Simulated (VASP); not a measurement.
Crystal: TiPbO3.

```
CELL_PARAMETERS angstrom
3.96905 0.00000 0.00000
0.00000 3.96905 0.00000
0.00000 0.00000 3.96905
ATOMIC_POSITIONS crystal
Pb 0.00000 0.00000 0.00000
Ti 0.50000 0.50000 0.50000
O 0.00000 0.50000 0.50000
O 0.50000 0.50000 0.00000
O 0.50000 0.00000 0.50000
```

Measurements of this composition are mostly on another form, of space group No. 99.

- Program: VASP 6.6.1
- Task: single point
- Functional: PBE
- Potentials or basis: VASP PAW PBE potentials, release 64 (Pb_d, Ti_sv, O)
- Cutoff: 520 eV
- k mesh: 7 × 7 × 7
- Occupations: fermi-dirac, width 0.05 eV
- Spin: no spin polarisation

On this cell: pressure 0.0 GPa; largest force zero by symmetry; band gap on the k mesh 1.83 eV, indirect (least direct gap 1.83 eV).

The same run follows on a disturbed copy (atoms moved at random, drawn with an rms of 0.05 Å):

```
Pb Ti O
1.0
     3.96905    0.00000    0.00000
     0.00000    3.96905    0.00000
     0.00000    0.00000    3.96905
Pb Ti O
1 1 3
Direct
  0.00748 0.99342 0.99525
  0.50395 0.50385 0.51467
  0.99577 0.50593 0.50395
  0.50259 0.49524 0.98980
  0.50440 0.99824 0.50542
```

Task: What changes?

Result: The energy moves by +3.9 meV/atom; pressure 0.9 GPa; largest force 0.462 eV/Å; band gap on the k mesh 1.87 eV, indirect (least direct gap 1.88 eV).

Forces on the atoms (eV/Å):
```
Pb  -0.035  0.054  0.091
Ti   0.097 -0.055 -0.070
O    0.257 -0.079 -0.219
O   -0.148  0.049  0.435
O   -0.172  0.030 -0.236
```

Stress tensor (GPa, compression positive):
```
 0.60 -0.05 -0.10
-0.05  0.56  0.06
-0.10  0.06  1.54
```

Caveats: spin-orbit coupling is left out, which as a rule narrows the gap of such compounds by several tenths of an eV; an odd mesh through Γ misses points on the zone boundary, where band edges often lie.

Of two timed runs behind this (PBE single point; inputs of 5 atoms), the shorter took 22 s of wall time and the longer 2.4 min, on one MPI rank of Intel Xeon 6975P-C (Granite Rapids). Launch command: `mpirun -np 1 vasp_std > vasp.out`. The hosts were shared with other jobs.
